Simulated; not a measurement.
# ThS (Fm-3m): a series of runs, part 2 of 2

The steps go on from the part before.

### 3 Relaxation of cell and atoms, r2SCAN+D4

input.yaml

```yaml
crystal:
  lattice:
    - [0.0, 2.841, 2.841]
    - [2.841, 0.0, 2.841]
    - [2.841, 2.841, 0.0]
  atoms:
    - { symbol: Th, position: [0.0, 0.0, 0.0] }
    - { symbol: S, position: [0.5, 0.5, 0.5] }
hamiltonian:
  xc: r2scan
  pseudopotentials: { kind: paw }
  dispersion: d4
kpoints:
  mp_grid: { grid: [8, 8, 8] }
scf:
  occupations: { method: fermi_dirac, width: 0.05 }
output:
  forces: true
  stress: true
  eigenvalues: true
  write_density: true
  write_potential: true
  elf: true
  volumetric_format: npy
relax:
  f_tol: 0.01
  max_steps: 40
  cell: { stress_tol: 0.05 }
```

Potentials or basis: built-in PAW.

The run is started by

```bash
dft run input.yaml --threads 2 --pin off --max-ram 5632MiB --backend cpu --events-out ev --progress --plain --runs-dir out
```

The program printed:

```text
Warning: RAYON_NUM_THREADS=2 ignored (pool sized by the plan → 2); use --threads N
Engine: dft, aarch64-unknown-linux-gnu
Pseudopotentials: kind: paw
Pseudopotential: Th, paw, valence charge 12, recommended cutoff 500 eV (meta_gga), Th.paw
Pseudopotential: S, paw, valence charge 6, recommended cutoff 500 eV (meta_gga), S.paw
Functional definition: r2SCAN
  parameter k0 = 0.174
  parameter k1 = 0.065
  parameter a1 = 4.9479
  exchange = r2scan_x(k0 = k0, k1 = k1, a1 = a1)
  correlation = r2scan_c
Crystal: 2 atoms, lattice volume = 45.861 Å³
Basis set: ecut = 500 eV, 1211 PW (Γ), exchange–correlation on 120×120×120 points (64 copies of the dense FFT grid, shifted against one another)
Bands: 13, of which v1, the nominal top of the filled ones, is band 9 counted from 1 (8 counted from 0)
Symmetry: 48 space group operations
Space group: Fm-3m (ITA 225), of the structure as read, at distance tolerance 3.6e-5 Å
k-points: 29 of 512
Non-local potential: Th, projectors of the file, l = 0: 3, l = 1: 2, l = 2: 2, l = 3: 3
Non-local potential: S, projectors of the file, l = 0: 2, l = 1: 2, l = 2: 2
PAW form: soft (Blöchl's): semilocal exchange-correlation on the pseudo side does not see the compensation charge
PAW frozen core: Th, regenerated for the run's functional (the file was generated under x = pbe(κ = 0.804, μ = 0.2195149727645171), c = pbe(β = 0.06672455060314922))
PAW frozen core: S, regenerated for the run's functional (the file was generated under x = pbe(κ = 0.804, μ = 0.2195149727645171), c = pbe(β = 0.06672455060314922))
PAW one-centre angular grid: Th, 974 points (default); XC on 160 Gauss nodes
PAW one-centre angular grid: S, 302 points (default); XC on 160 Gauss nodes
Initial density: superposition of atomic densities (neutral atoms: chi_scale 0, normalization atom), corrected by the library's trained network
Initial wavefunctions: pseudopotential atomic-orbital guess
Functional: x = r2scan, c = r2scan; τ floored in thin density (d = 2e-4 eV/Å³)
SCF iter   1: F=—  HF=-14154.711508 eV  |F-HF|=—  |Δ(HF+E_count)|=         —  Δρ=8.41e-3  dr2=4.66e-2  dr2_τ=1.60e-2  ethr=1.77e-3  ⟨swp⟩=5.2  Hψ=2024  notcnv=0
preconditioner: auto → Kerker (q_TF=auto, 2.335 Å⁻¹)  [metal: Δε(μ)=0.018 eV  Ē_g=12.775 eV  σ=0.050 eV  W_gap=0.09  n_scr=14 (ndim 8)  ℏωp=21.9 eV  f_vac=0.000  D(μ)=2.03/eV (n_scr^D=14)]
SCF iter   2: F=—  HF=-14154.785461 eV  |F-HF|=—  |Δ(HF+E_count)|=   7.40e-2  Δρ=4.63e-3  dr2=1.44e-2  dr2_τ=5.64e-4  ethr=2.59e-4  ⟨swp⟩=2.2  Hψ=965  notcnv=0
SCF iter   3: F=—  HF=-14154.783204 eV  |F-HF|=—  |Δ(HF+E_count)|=   2.26e-3  Δρ=1.01e-3  dr2=2.96e-4  dr2_τ=9.68e-5  ethr=8.02e-5  ⟨swp⟩=2.7  Hψ=720  notcnv=0
SCF iter   4: F=—  HF=-14154.783377 eV  |F-HF|=—  |Δ(HF+E_count)|=   1.72e-4  Δρ=3.77e-4  dr2=4.46e-5  dr2_τ=2.85e-6  ethr=1.64e-6  ⟨swp⟩=2.6  Hψ=611  notcnv=0
SCF iter   5: F=—  HF=-14154.783411 eV  |F-HF|=—  |Δ(HF+E_count)|=   3.42e-5  Δρ=7.93e-5  dr2=3.13e-6  dr2_τ=6.20e-8  ethr=2.48e-7  ⟨swp⟩=2.8  Hψ=647  notcnv=0
SCF iter   6: F=—  HF=-14154.783413 eV  |F-HF|=—  |Δ(HF+E_count)|=   1.83e-6  Δρ=1.67e-5  dr2=1.86e-7  dr2_τ=5.73e-9  ethr=1.74e-8  ⟨swp⟩=2.0  Hψ=530  notcnv=0
SCF iter   7: F=-14154.783413 eV  HF=-14154.783413 eV  |F-HF|=2.13e-9  |Δ(HF+E_count)|=   3.68e-8  Δρ=2.30e-6  dr2=1.90e-9  dr2_τ=1.76e-10  ethr=5.56e-10  ⟨swp⟩=10.1  Hψ=2917  notcnv=0
SCF 1 converged in 7 iterations: F = -14154.783413 eV  dr2 = 1.90e-9
relax step   1: F+E_penalty+E_count = -14154.78341272 eV  Δ(F+E_penalty+E_count) = +0.000e0 eV  max|allowed force component| = 2.708e-29 eV/Å  Δτ_max = 0.0000 Å  P = +1.759 GPa  Ω = 45.861 Å³  (7 SCF iters, dr2 threshold 1.00e-7 eV, accepted)
[... 36 lines left out ...]
SCF iter   4: F=-14154.786649 eV  HF=-14154.786649 eV  |F-HF|=1.79e-9  |Δ(HF+E_count)|=   1.48e-8  Δρ=1.95e-6  dr2=2.45e-9  dr2_τ=4.30e-11  ethr=1.32e-10  ⟨swp⟩=8.4  Hψ=2231  notcnv=0
SCF 4 converged in 4 iterations: F = -14154.786649 eV  dr2 = 2.45e-9
relax step   4: F+E_penalty+E_count = -14154.78664931 eV  Δ(F+E_penalty+E_count) = -2.014e-5 eV  max|allowed force component| = 1.473e-29 eV/Å  Δτ_max = 0.0000 Å  P = -0.002 GPa  Ω = 46.489 Å³  energy of the carried Pulay correction = -1.642e-4 eV  (4 SCF iters, dr2 threshold 2.37e-8 eV, accepted)
Initial wavefunctions: pseudopotential atomic-orbital guess (no wavefunctions were taken with the density)
iter 1 solved again at ethr=2.38e-7 eV; its pass at ethr=3.10e-3 eV (dr2=4.28e-5 eV) is discarded
SCF iter   1: F=—  HF=-14154.786811 eV  |F-HF|=—  |Δ(HF+E_count)|=         —  Δρ=1.68e-5  dr2=1.34e-8  dr2_τ=7.11e-8  ethr=2.38e-7  ⟨swp⟩=3.0  Hψ=3237  notcnv=0
eigensolver tolerance schedule: the retry pair's looser diagonalisation over-reported the residual by 3185.93 of it (diagonalisation noise at 0.32 of the residual, at the tolerance the schedule requests for it); recorded, not acted on — ethr = c·dr2/N_el stays at c = 1.0e-1
preconditioner: auto → Kerker (q_TF=auto, 2.329 Å⁻¹)  [metal: Δε(μ)=0.046 eV  Ē_g=12.597 eV  σ=0.050 eV  W_gap=0.22  n_scr=14 (ndim 8)  ℏωp=21.8 eV  f_vac=0.000  D(μ)=2.08/eV (n_scr^D=14)]
SCF iter   2: F=—  HF=-14154.786810 eV  |F-HF|=—  |Δ(HF+E_count)|=   1.02e-6  Δρ=8.88e-6  dr2=4.06e-9  dr2_τ=1.06e-8  ethr=7.45e-11  ⟨swp⟩=3.1  Hψ=755  notcnv=0
SCF iter   3: F=—  HF=-14154.786810 eV  |F-HF|=—  |Δ(HF+E_count)|=   2.71e-8  Δρ=5.55e-7  dr2=1.84e-10  dr2_τ=1.80e-11  ethr=2.25e-11  ⟨swp⟩=2.0  Hψ=646  notcnv=0
SCF iter   4: F=—  HF=-14154.786810 eV  |F-HF|=—  |Δ(HF+E_count)|=  3.60e-10  Δρ=3.01e-7  dr2=4.83e-11  dr2_τ=1.51e-12  ethr=1.02e-12  ⟨swp⟩=2.0  Hψ=617  notcnv=0
SCF iter   5: F=-14154.786810 eV  HF=-14154.786810 eV  |F-HF|=9.09e-12  |Δ(HF+E_count)|=  8.00e-11  Δρ=9.69e-8  dr2=4.54e-12  dr2_τ=7.18e-13  ethr=1.00e-12  ⟨swp⟩=7.2  Hψ=1967  notcnv=0
SCF 5 converged in 5 iterations: F = -14154.786810 eV  dr2 = 4.54e-12
relax step   5: F+E_penalty+E_count = -14154.78680967 eV  Δ(F+E_penalty+E_count) = -1.604e-4 eV  max|allowed force component| = 1.203e-29 eV/Å  Δτ_max = 0.0000 Å  P = -0.001 GPa  Ω = 46.489 Å³  stress off target by 1.13e-3 GPa  SCF on the basis re-selected at this cell (its energy is not comparable with the rows above)  (5 SCF iters)
basis re-selected at this cell: Δ(F+E_penalty+E_count) = -1.604e-4 eV, ΔP = +0.001 GPa vs the last step (what re-selecting the basis moved, of the pressure what is left beyond the Pulay correction that the steps carried, after the strain that the cell walked since its last selection, with what the two solves' SCF thresholds leave and, on support functions, any second-order correction that the steps lacked; it is no measure of the basis error at this ecutwfc). This SCF's stress stands 1.13e-3 GPa from its target on what of the cell is left free (relax.cell.stress_tol is 5.00e-2 GPa) and its largest allowed force component is 1.20e-29 eV/Å (relax.f_tol is 1.00e-2 eV/Å): within both
SCF converged after 5 iterations
Free energy (F): -14154.786810 eV
Harris-Foulkes:  -14154.786810 eV  (|F-HF|=9.09e-12)
Internal energy: -14154.771168 eV  (E = F + TS)
E sigma→0 (E₀):  -14154.778989 eV
Entropy (-TS):   -0.015641 eV (-7.821 meV/atom)
Fermi energy:    15.158908 eV
--- Per-component energies (eV) ---
  E_band       = 11.885347
  E_kinetic    = 336.875804
  E_local      = -388.658831  (includes V_loc(G=0)·N_el)
  E_nonlocal   = 186.048693
  E_hartree    = 102.204120
  E_xc         = -466.159527
  E_vxc        = -291.962260  (∫ρ·V_xc dr)
  E_paw        = -12685.833236  (= ΣΔE_a)
  E_vpaw       = -48.966336  (= ΣTr[D̂ρ^β])
  E_aug_tail   = 0.000001  (compensation charges beyond the density's cutoff)
  E_vtau       = 14.140056  (kinetic-family band-sum trace: ∫τ·v_τ [+ j·A + Jᵃ·Aᵃ] dr)
  E_ewald      = -1238.938646
  E_disp       = -0.347579  (pairwise vdW)
  E_core_change = 0.038032  (= ΣΔE_core)
  E_smearing   = -0.015641  (= −TS)
  E_closure    = 0.000000  (closes the sum)
  Σ components = -14154.786810   (vs F -14154.786810, Δ=0.00e0)
--- Forces (eV/Å), atoms counted from 1 ---
  atom   1  Th    -0.00000000     0.00000000    -0.00000000
  atom   2  S      0.00000000     0.00000000     0.00000000
  max |Σ_I F_I| component: 2.01e-29 eV/Å
--- Stress (GPa, compression-positive) ---
       -0.001129      -0.000000      -0.000000
       -0.000000      -0.001129       0.000000
       -0.000000       0.000000      -0.001129
  P = ⅓ Tr σ = -0.0011 GPa (-0.011 kbar)
--- Band table (eV; the first three rows and the last of 29) ---
  k-point 0: bands = ["-25.9998", "-3.3426", "-3.3426", "-3.3426", "-0.6073", "10.5969", "10.5969", "10.5969", "14.6413", "14.6413", "14.6413", "15.8908", "15.8908"]
  k-point 1: bands = ["-25.9900", "-3.7275", "-3.3544", "-3.3544", "-0.1550", "10.0350", "10.2811", "10.2811", "14.4147", "14.8729", "14.8729", "16.3029", "16.3029"]
  k-point 2: bands = ["-25.9662", "-4.3969", "-3.3824", "-3.3824", "0.6898", "8.9660", "9.6744", "9.6744", "14.4787", "15.4702", "15.4702", "16.9404", "16.9404"]
  k-point 28: bands = ["-25.9111", "-4.0854", "-4.0750", "-4.0750", "0.4562", "8.9659", "10.6030", "10.6030", "14.7301", "14.7301", "17.0933", "17.0933", "17.1706"]
--- Relaxed structure (4 steps of the walk, 3 accepted, 1 SCFs on fresh bases) ---
  F+E_penalty+E_count = -14154.78680967 eV   max|allowed force component| = 1.203e-29 eV/Å   (the final SCF, on the basis selected at the relaxed cell)
  cell:  # Å, volume = 46.4891 Å³
    - [1.9362413725003245e-33, 2.853911378573788, 2.853911378573788]
    - [2.853911378573788, 2.407563285543166e-33, 2.853911378573788]
    - [2.853911378573788, 2.853911378573788, 2.6113781668589902e-33]
  atoms:
    - { symbol: Th, position: [-2.472628791051853e-47, 2.697413226602021e-47, 2.4405167288304002e-47] }
    - { symbol: S, position: [0.49999999999999994, 0.49999999999999994, 0.49999999999999994] }
```

rho_z.tsv:

```text
# z_ang	rho[e/angstrom^3]
# format = dft-planar-average/11
# lattice	0.000000000	2.853911379	2.853911379
# lattice	2.853911379	0.000000000	2.853911379
# lattice	2.853911379	2.853911379	0.000000000
# sites	2
# site	90	0.000000000	-0.000000000	0.000000000
# site	16	2.853911379	2.853911379	2.853911379
0.000000	4.492207e-1
0.134535	4.492384e-1
0.269069	4.490427e-1
0.403604	4.472719e-1
0.538139	4.409375e-1
0.672673	4.269835e-1
[... 22 lines left out ...]
3.766971	4.490427e-1
3.901506	4.492384e-1
```

It took 9.6 s on 2 threads of Arm Neoverse V1, shared host; peak memory 0.46 GiB.

What came out:

* Free energy: -14154.7868 eV
* Relaxed volume: 23.24 Å³/atom
* Relaxed cell: a = 4.036 Å, b = 4.036 Å, c = 4.036 Å, α = 60.00°, β = 60.00°, γ = 60.00°
* Space group after relaxing (to 0.05 Å): Fm-3m (No. 225)
* Energy gained by relaxing: 1.7 meV/atom
* Ionic steps: 4
* Pressure after relaxing: 0.0 GPa
* Band gap on the k mesh: none (metal or under the smearing width)

The path:
| step | energy change (eV) | largest force (eV/Å) | volume (Å³) |
| --- | --- | --- | --- |
| 1 | 0.0000 | 0.0000 | 45.86 |
| 2 | -0.0032 | 0.0000 | 46.52 |
| 3 | -0.0032 | 0.0000 | 46.49 |
| 4 | -0.0034 | 0.0000 | 46.49 |

Final structure:
```
Th S
1.0
     0.00000    2.85391    2.85391
     2.85391    0.00000    2.85391
     2.85391    2.85391    0.00000
Th S
1 1
Direct
  0.00000 0.00000 0.00000
  0.50000 0.50000 0.50000
```

Levels at points of the mesh, in eV from the Fermi level:
| k point | band 6 | band 7 | band 8 | band 9 | band 10 | band 11 | band 12 | band 13 |
| --- | --- | --- | --- | --- | --- | --- | --- | --- |
| (0.00, 0.00, 0.00) | -4.56 | -4.56 | -4.56 | -0.52 | -0.52 | -0.52 | 0.73 | 0.73 |
| (0.00, 0.00, -0.50) | -7.42 | -6.14 | -6.14 | 0.50 | 1.25 | 1.25 | 2.17 | 2.17 |
| (0.00, -0.50, -0.50) | -4.31 | -4.31 | -4.26 | -3.04 | 1.71 | 1.80 | 2.11 | 2.11 |

Caveat: the magnetic or orbital state may not be the lowest; the plane-wave basis is chosen anew once the cell has moved, so the energies of steps on either side of that aren't comparable; spin-orbit coupling is left out, which moves the levels of the heavy elements; pairwise dispersion overbinds metals, which lowers pressure and volume; the PAW data sets come from PBE, with cores solved anew for the run's functional, which leaves a small shift of forces and pressure. Zero-point motion and thermal expansion aren't in these numbers.
